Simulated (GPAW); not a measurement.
# ZrO2 (Fm-3m) in GPAW: further runs

One crystal, ZrO2, is run at these levels: LDA+U; tasks: G0W0 quasiparticle levels, optical spectrum by the Bethe-Salpeter equation, optical spectrum.

Program: GPAW 26.7.0. These are calculated values, not measurements. Logs are shortened: lines on timing, memory, paths and dates and some standing lists are left out, and cuts for length are marked. The log counts tension as positive stress, the text compression.

### 1 The structure

It takes space group Fm-3m (No. 225, cubic). Conventional cell: a = 5.090 Å, b = 5.090 Å, c = 5.090 Å, α = 90.00°, β = 90.00°, γ = 90.00°. Zr (site symmetry m-3m) has 8 O at 2.20 Å as nearest neighbours. O (site symmetry -43m) is surrounded by 4 Zr at 2.20 Å.

Measurements of this composition are mostly on another form, of space group No. 14.

### 2 G0W0 quasiparticle levels, LDA+U

run.py

```python
import json
import numpy as np
import spglib
from ase import Atoms
from ase.dft.bandgap import bandgap
from ase.io import read, write
from gpaw import GPAW, PW
from gpaw.response.g0w0 import G0W0

atoms = read('ZrO2.cif')
cell, positions, numbers = spglib.find_primitive(
    (atoms.cell[:], atoms.get_scaled_positions(), atoms.numbers), symprec=1e-4)
atoms = Atoms(numbers, cell=cell, scaled_positions=positions, pbc=True)

calc = GPAW(mode=PW(600),
            xc='LDA',
            kpts={'size': (4, 4, 4), 'gamma': True},
            occupations={'name': 'fermi-dirac', 'width': 0.001},
            setups={'Zr': ':d,1.0'},
            nbands=24,
            convergence={'density': 1e-06},
            maxiter=150,
            txt='gpaw.txt')
atoms.calc = calc
energy = atoms.get_potential_energy()
calc.write('gs.gpw')
write('result.traj', atoms)
print(f'Energy: {energy:.6f} eV')
print('Fermi level:', round(calc.get_fermi_level(), 4), 'eV')
print(f'Gap: {bandgap(calc)[0]:.4f} eV, direct: {bandgap(calc, direct=True)[0]:.4f} eV')

calc.diagonalize_full_hamiltonian(nbands=141)
calc.write('full.gpw', mode='all')

ibz = calc.get_ibz_k_points()
gap, vbm, cbm = bandgap(calc, output=None)
gap, direct, _ = bandgap(calc, direct=True, output=None)
gamma = int(np.abs(ibz).sum(1).argmin())
kpts = sorted({gamma, vbm[1], cbm[1], direct[1]})
gw = G0W0(calc='full.gpw',
          filename='gw',
          ecut=150,
          ecut_extrapolation=True,
          relbands=(-1, 1),
          kpts=kpts,
          integrate_gamma='WS',
          ppa=True)
gw.calculate()
results = {mode: {key: np.asarray(r[key]).tolist() for key in ['f', 'eps', 'vxc', 'exx', 'sigma', 'Z', 'qp', 'sigma_eskn']}
           for mode, r in gw.all_results.items()}
json.dump({'kpts': ibz[kpts].tolist(), 'results': results}, open('gw.json', 'w'))
for mode, r in results.items():
    f, qp = np.array(r['f']), np.array(r['qp'])
    print(mode, 'quasiparticle energies (eV):')
    print(qp.round(3))
    print(mode, 'gap:', round(qp[f < 0.5].min() - qp[f > 0.5].max(), 4), 'eV')
```

ZrO2.cif

```cif
data_ZrO2
_cell_length_a 5.09014541
_cell_length_b 5.09014541
_cell_length_c 5.09014541
_cell_angle_alpha 90.00000000
_cell_angle_beta 90.00000000
_cell_angle_gamma 90.00000000
_space_group_name_H-M_alt 'Fm-3m'
_space_group_name_Hall '-F 4 2 3'
_space_group_IT_number 225
loop_
_space_group_symop_operation_xyz
'x,y,z'
'-x,-y,-z'
'-y,x,z'
'y,-x,-z'
'-x,-y,z'
'x,y,-z'
'y,-x,z'
'-y,x,-z'
'x,-y,-z'
'-x,y,z'
'-y,-x,-z'
'y,x,z'
'-x,y,-z'
'x,-y,z'
'y,x,-z'
'-y,-x,z'
'z,x,y'
'-z,-x,-y'
'z,-y,x'
'-z,y,-x'
'z,-x,-y'
'-z,x,y'
'z,y,-x'
'-z,-y,x'
'-z,x,-y'
'z,-x,y'
'-z,-y,-x'
'z,y,x'
'-z,-x,y'
'z,x,-y'
'-z,y,x'
'z,-y,-x'
'y,z,x'
'-y,-z,-x'
'x,z,-y'
'-x,-z,y'
'-y,z,-x'
'y,-z,x'
'-x,z,y'
'x,-z,-y'
'-y,-z,x'
'y,z,-x'
'-x,-z,-y'
'x,z,y'
'y,-z,-x'
'-y,z,x'
'x,-z,y'
'-x,z,-y'
'x,y+1/2,z+1/2'
'-x,-y+1/2,-z+1/2'
'-y,x+1/2,z+1/2'
[... 62 lines left out ...]
'-z+1/2,-x,-y+1/2'
'z+1/2,-y,x+1/2'
'-z+1/2,y,-x+1/2'
'z+1/2,-x,-y+1/2'
'-z+1/2,x,y+1/2'
'z+1/2,y,-x+1/2'
'-z+1/2,-y,x+1/2'
'-z+1/2,x,-y+1/2'
'z+1/2,-x,y+1/2'
'-z+1/2,-y,-x+1/2'
'z+1/2,y,x+1/2'
'-z+1/2,-x,y+1/2'
'z+1/2,x,-y+1/2'
'-z+1/2,y,x+1/2'
'z+1/2,-y,-x+1/2'
'y+1/2,z,x+1/2'
'-y+1/2,-z,-x+1/2'
'x+1/2,z,-y+1/2'
'-x+1/2,-z,y+1/2'
'-y+1/2,z,-x+1/2'
'y+1/2,-z,x+1/2'
'-x+1/2,z,y+1/2'
'x+1/2,-z,-y+1/2'
'-y+1/2,-z,x+1/2'
'y+1/2,z,-x+1/2'
'-x+1/2,-z,-y+1/2'
'x+1/2,z,y+1/2'
'y+1/2,-z,-x+1/2'
'-y+1/2,z,x+1/2'
'x+1/2,-z,y+1/2'
'-x+1/2,z,-y+1/2'
'x+1/2,y+1/2,z'
'-x+1/2,-y+1/2,-z'
'-y+1/2,x+1/2,z'
'y+1/2,-x+1/2,-z'
'-x+1/2,-y+1/2,z'
'x+1/2,y+1/2,-z'
'y+1/2,-x+1/2,z'
'-y+1/2,x+1/2,-z'
'x+1/2,-y+1/2,-z'
'-x+1/2,y+1/2,z'
'-y+1/2,-x+1/2,-z'
'y+1/2,x+1/2,z'
'-x+1/2,y+1/2,-z'
'x+1/2,-y+1/2,z'
'y+1/2,x+1/2,-z'
'-y+1/2,-x+1/2,z'
'z+1/2,x+1/2,y'
'-z+1/2,-x+1/2,-y'
'z+1/2,-y+1/2,x'
'-z+1/2,y+1/2,-x'
'z+1/2,-x+1/2,-y'
'-z+1/2,x+1/2,y'
'z+1/2,y+1/2,-x'
'-z+1/2,-y+1/2,x'
'-z+1/2,x+1/2,-y'
'z+1/2,-x+1/2,y'
'-z+1/2,-y+1/2,-x'
'z+1/2,y+1/2,x'
'-z+1/2,-x+1/2,y'
'z+1/2,x+1/2,-y'
'-z+1/2,y+1/2,x'
'z+1/2,-y+1/2,-x'
'y+1/2,z+1/2,x'
'-y+1/2,-z+1/2,-x'
'x+1/2,z+1/2,-y'
'-x+1/2,-z+1/2,y'
'-y+1/2,z+1/2,-x'
'y+1/2,-z+1/2,x'
'-x+1/2,z+1/2,y'
'x+1/2,-z+1/2,-y'
'-y+1/2,-z+1/2,x'
'y+1/2,z+1/2,-x'
'-x+1/2,-z+1/2,-y'
'x+1/2,z+1/2,y'
'y+1/2,-z+1/2,-x'
'-y+1/2,z+1/2,x'
'x+1/2,-z+1/2,y'
'-x+1/2,z+1/2,-y'
loop_
_atom_site_label
_atom_site_type_symbol
_atom_site_symmetry_multiplicity
_atom_site_Wyckoff_symbol
_atom_site_fract_x
_atom_site_fract_y
_atom_site_fract_z
_atom_site_occupancy
Zr1 Zr 4 a 0.0000000000 0.0000000000 0.0000000000 1
O1 O 8 c 0.2500000000 0.2500000000 0.7500000000 1
```

Potentials or basis: the program's PAW data sets (release 1.2.1) made for this functional, pw.

Run with:

```bash
$ OMP_NUM_THREADS=1 python run.py
```

gpaw.txt:

```text
__  _  _
 | _ |_)|_||  |
 |__||  | ||/\| - 26.7.0

Input parameters:
  mode=PW(ecut=600.0),
  convergence={'density': 1e-06},
  kpts=MonkhorstPack(size=(4, 4, 4), gamma=True),
  maxiter=150,
  nbands=24,
  occupations=Occupations(name='fermi-dirac', width=0.001),
  setups={'Zr': ':d,1.0'},
  xc=XC(name='LDA')

Diagonalizing LCAO Hamiltonian
Converting LCAO to pw mode

                   O

           O

       Zr

Atoms  # Å, Bohr magnetons
|   | symbol |        x |        y |        z |    initial magnetic moments |
|---|--------|----------|----------|----------|-----------------------------|
| 0 |     Zr | 0.000000 | 0.000000 | 0.000000 | ( 0.0000,  0.0000,  0.0000) |
| 1 |      O | 3.817609 | 3.817609 | 3.817609 | ( 0.0000,  0.0000,  0.0000) |
| 2 |      O | 1.272536 | 1.272536 | 1.272536 | ( 0.0000,  0.0000,  0.0000) |

Unit cell  # Å
| periodic |        x |        y |        z |  lengths |    angles |
|----------|----------|----------|----------|----------|-----------|
|      yes | 0.000000 | 2.545073 | 2.545073 | 3.599276 | 60.000000 |
|      yes | 2.545073 | 0.000000 | 2.545073 | 3.599276 | 60.000000 |
|      yes | 2.545073 | 2.545073 | 0.000000 | 3.599276 | 60.000000 |

Number of symmetries: 48
Symmetry operations  # r_c * U_cc + t_c -> r_c
|    | kind |            matrix            |
|----|------|------------------------------|
|  0 |  σ   |  1, 0, 0,  1, 0,-1,  1,-1, 0 |
|  1 |  C2  |  1, 0, 0,  1,-1, 0,  1, 0,-1 |
|  2 |  E   |  1, 0, 0,  0, 1, 0,  0, 0, 1 |
|  3 |  σ   |  1, 0, 0,  0, 0, 1,  0, 1, 0 |
|  4 |  C4  |  1, 0,-1,  1, 0, 0,  1,-1, 0 |
|  5 |  S6  |  1, 0,-1,  1,-1, 0,  1, 0, 0 |
|  6 |  σ   |  1, 0,-1,  0, 1,-1,  0, 0,-1 |
|  7 |  C3  |  1, 0,-1,  0, 0,-1,  0, 1,-1 |
|  8 |  S6  |  1,-1, 0,  1, 0, 0,  1, 0,-1 |
|  9 |  C4  |  1,-1, 0,  1, 0,-1,  1, 0, 0 |
| 10 |  C3  |  1,-1, 0,  0,-1, 1,  0,-1, 0 |
| 11 |  σ   |  1,-1, 0,  0,-1, 0,  0,-1, 1 |
| 12 |  σ   |  0, 1, 0,  1, 0, 0,  0, 0, 1 |
| 13 |  C4  |  0, 1, 0,  0, 1,-1, -1, 1, 0 |
| 14 |  C3  |  0, 1, 0,  0, 0, 1,  1, 0, 0 |
| 15 |  S6  |  0, 1, 0, -1, 1, 0,  0, 1,-1 |
| 16 |  C2  |  0, 1,-1,  1, 0,-1,  0, 0,-1 |
| 17 |  σ   |  0, 1,-1,  0, 1, 0, -1, 1, 0 |
| 18 |  S4  |  0, 1,-1,  0, 0,-1,  1, 0,-1 |
| 19 |  C4  |  0, 1,-1, -1, 1, 0,  0, 1, 0 |
| 20 |  C3  |  0, 0, 1,  1, 0, 0,  0, 1, 0 |
| 21 |  σ   |  0, 0, 1,  0, 1, 0,  1, 0, 0 |
| 22 |  S6  |  0, 0, 1,  0,-1, 1, -1, 0, 1 |
| 23 |  C4  |  0, 0, 1, -1, 0, 1,  0,-1, 1 |
| 24 |  S4  |  0, 0,-1,  1, 0,-1,  0, 1,-1 |
| 25 |  C3  |  0, 0,-1,  0, 1,-1,  1, 0,-1 |
| 26 |  C2  |  0, 0,-1,  0,-1, 0, -1, 0, 0 |
| 27 |  S6  |  0, 0,-1, -1, 0, 0,  0,-1, 0 |
| 28 |  S4  |  0,-1, 1,  1,-1, 0,  0,-1, 0 |
| 29 |  C4  |  0,-1, 1,  0, 0, 1, -1, 0, 1 |
| 30 |  C2  |  0,-1, 1,  0,-1, 0,  1,-1, 0 |
| 31 |  σ   |  0,-1, 1, -1, 0, 1,  0, 0, 1 |
| 32 |  C3  |  0,-1, 0,  1,-1, 0,  0,-1, 1 |
| 33 |  S6  |  0,-1, 0,  0, 0,-1, -1, 0, 0 |
| 34 |  S4  |  0,-1, 0,  0,-1, 1,  1,-1, 0 |
| 35 |  C2  |  0,-1, 0, -1, 0, 0,  0, 0,-1 |
| 36 |  C2  | -1, 1, 0,  0, 1, 0,  0, 1,-1 |
| 37 |  S6  | -1, 1, 0,  0, 1,-1,  0, 1, 0 |
| 38 |  S4  | -1, 1, 0, -1, 0, 1, -1, 0, 0 |
| 39 |  C3  | -1, 1, 0, -1, 0, 0, -1, 0, 1 |
| 40 |  S6  | -1, 0, 1,  0, 0, 1,  0,-1, 1 |
| 41 |  C2  | -1, 0, 1,  0,-1, 1,  0, 0, 1 |
| 42 |  C3  | -1, 0, 1, -1, 1, 0, -1, 0, 0 |
| 43 |  S4  | -1, 0, 1, -1, 0, 0, -1, 1, 0 |
| 44 |  C2  | -1, 0, 0,  0, 0,-1,  0,-1, 0 |
| 45 |  i   | -1, 0, 0,  0,-1, 0,  0, 0,-1 |
| 46 |  σ   | -1, 0, 0, -1, 1, 0, -1, 0, 1 |
| 47 |  C2  | -1, 0, 0, -1, 0, 1, -1, 1, 0 |

BZ-sampling:
  Number of BZ points: 64
  Number of IBZ points: 8

  Monkhorst-Pack size: [4, 4, 4]
  Monkhorst-Pack shift: [0.125, 0.125, 0.125]

K-points  # in reciprocal-cell coordinates
|   |                                coordinates |     weight |
|---|--------------------------------------------|------------|
| 0 | (  0.00000000,   0.00000000,   0.00000000) | 0.01562500 |
| 1 | (  0.25000000,   0.25000000,   0.00000000) | 0.09375000 |
| 2 | (  0.25000000,   0.25000000,   0.25000000) | 0.12500000 |
| 3 | (  0.50000000,   0.25000000,  -0.25000000) | 0.09375000 |
| 4 | (  0.50000000,   0.25000000,   0.25000000) | 0.18750000 |
| 5 | (  0.50000000,   0.50000000,   0.00000000) | 0.04687500 |
| 6 | (  0.50000000,   0.50000000,   0.25000000) | 0.37500000 |
| 7 | (  0.50000000,   0.50000000,   0.50000000) | 0.06250000 |

Plane wave coefficients: 1124
Cutoff: 600.0 eV

Spin-components: 1 (collinear spins)
Bands:           24
Projectors:      16
Spin-degeneracy: 2
Datatype:        complex128

Parallelization:
  kpt:    1
  domain: 1
  band:   1

Density:
  Valence electrons: 24.0
  Components: 1
  Grid points: [21 21 21]
  Charge: 0.0  # |e|

Potential:
  Grid points: [21 21 21]

species:
  Zr:
    name:    Zirconium
    Z:       40.0
    valence: 12
    core:    28
    charge:  0.0  # [|e|]
    Hubbard: {U: 1.0,  # eV
              l: 2,
              scale: True}
    compensation charges:
      type: gauss
      rc: 0.40  # [Å]
      lmax: 2
    cutoffs:
      filter: 2.39  # [Å]
      core: 1.59  # [Å]
    projectors
    | kind |    occ | energy [eV] | rcut [Å] |
    |------|--------|-------------|----------|
    |   4s |  2.000 |     -54.491 |    1.323 |
    |   5s |  2.000 |      -4.587 |    1.323 |
    |   4p |  6.000 |     -32.510 |    1.334 |
    |   5p |  0.000 |      -1.548 |    1.334 |
    |   4d |  2.000 |      -3.736 |    1.244 |
    |    d |        |      23.475 |    1.244 |

    Using partial waves for Zr as LCAO basis

  O:
    name:    Oxygen
    Z:       8.0
    valence: 6
    core:    2
    charge:  0.0  # [|e|]
    compensation charges:
      type: gauss
      rc: 0.21  # [Å]
      lmax: 2
    cutoffs:
      filter: 1.17  # [Å]
      core: 0.83  # [Å]
    projectors
    | kind |    occ | energy [eV] | rcut [Å] |
    |------|--------|-------------|----------|
    |   2s |  2.000 |     -23.752 |    0.688 |
    |   2p |  4.000 |      -9.195 |    0.598 |
    |    s |        |       3.459 |    0.688 |
    |    p |        |      18.016 |    0.598 |
    |    d |        |       0.000 |    0.619 |

    Using partial waves for O as LCAO basis

Reference energy: -101842.378832  # eV

eigensolver:
  PPCG
  Converge bands: occupied
  niter=2

density mixing:
  MSR1-Mixer
  Pratt-step length: 0.05
  Maximum mixing coefficient: 0.75
  Old densities: 10
  SVD Regularization: 0.005
  Good broyden scale: 1.0
  Trust region scale: 1.0
  Backstep threshold: 4.0
  History deletion threshold: 6.0
  Fourier metric: weight=20.0, sigma=0.015

occupation numbers:
  Fermi-Dirac:
    width: 0.0010  # eV

poisson solver:
  ecut: 4800.0  # eV

xc functional:
  name: None

convergence criteria:
- Maximum integral of absolute [dens]ity change: 1e-06 electrons / valence electron
- Maximum [total energy] change in last 3 cyles: 0.0005 eV / valence electron
- Maximum integral of absolute [eigenst]ate change: 4e-08 eV^2 / valence electron
maximum number of iterations: 150

SCF iterations
|iter     | |      energy | eigst |  dens |
|---------|-|-------------|-------|-------|
|iter:   1| |  -34.239751 | -0.02 |       |
|iter:   2| |  -33.072921 | -1.76 | -0.80 |
|iter:   3| |  -30.063919 | -0.88 | -0.86 |
|iter:   4| |  -30.027000 | -2.61 | -1.46 |
|iter:   5| |  -30.018398 | -3.23 | -1.72 |
|iter:   6| |  -30.017705c| -4.44 | -2.73 |
|iter:   7| |  -30.017716c| -6.18 | -3.35 |
|iter:   8| |  -30.017718c| -7.23 | -3.76 |
|iter:   9| |  -30.017717c| -8.33c| -4.64 |
|iter:  10| |  -30.017717c| -9.47c| -5.63 |
|iter:  11| |  -30.017717c|-10.02c| -6.28c|

Converged in 11 steps
Energy contributions relative to reference atoms: (reference = -101842.378832)

Energy contributions:
  Kinetic:          17.185916
  Coulomb:         -21.690359
  Zero:              0.438297
  External:          0.000000
  Xc:              -25.951572
  Entropy:          -0.000000
  Spinorbit:         0.000000
  ----------------------------
  Free energy:     -30.017717
  Extrapolated:    -30.017717

dipole moment: (-18.664368, -18.664368, -18.664368)  # |e|*Ang

Fermi level: 8.573
Eigenvalues  # (at kpt = [0.000, 0.000, 0.000])
| band index |      eig [eV] | occ [0-2] |
|------------|---------------|-----------|
|          0 |       -40.260 |     2.000 |
|        ... |               |           |
|          4 |       -10.074 |     2.000 |
|          5 |        -7.382 |     2.000 |
|          6 |         2.643 |     2.000 |
|          7 |         2.643 |     2.000 |
|          8 |         2.643 |     2.000 |
|          9 |         7.340 |     2.000 |
[... 8 lines left out ...]
|         18 |        21.851 |     0.000 |
|         19 |        21.851 |     0.000 |
|        ... |               |           |
|         23 |        31.629 |     0.000 |

Gap: 3.559 eV
Transition (v -> c):
  (s=0, k=5, n=11, [0.50, 0.50, 0.00]) -> (s=0, k=0, n=12, [0.00, 0.00, 0.00])
Direct/indirect transitions are different
Direct gap: 3.840 eV
Transition at: (s=0, k=5, n=11, [0.50, 0.50, 0.00])
# Writing to gs.gpw (mode='')

Matrix size: 1124x1124
# Writing to full.gpw (mode='all')
```

Wall time 2.6 min (1 thread of Arm Neoverse V1, shared host); peak memory 0.4 GiB.

What came out:

```
Free energy                              : -30.0177 eV
Band gap on the k mesh, mean-field level : 3.56 eV, indirect (least direct gap 3.84 eV)
Quasiparticle gap                        : 5.40 eV
Least direct quasiparticle gap           : 5.58 eV
```

Caveat: the k mesh is coarse (spacing up to 0.53 Å⁻¹), so the values aren't converged; the quasiparticle gap is taken among the few k points that were corrected; the long-wavelength limit can be off by several per cent where d states take part; response on these states lacks terms of the Hamiltonian.

[end of part 1 of 2]
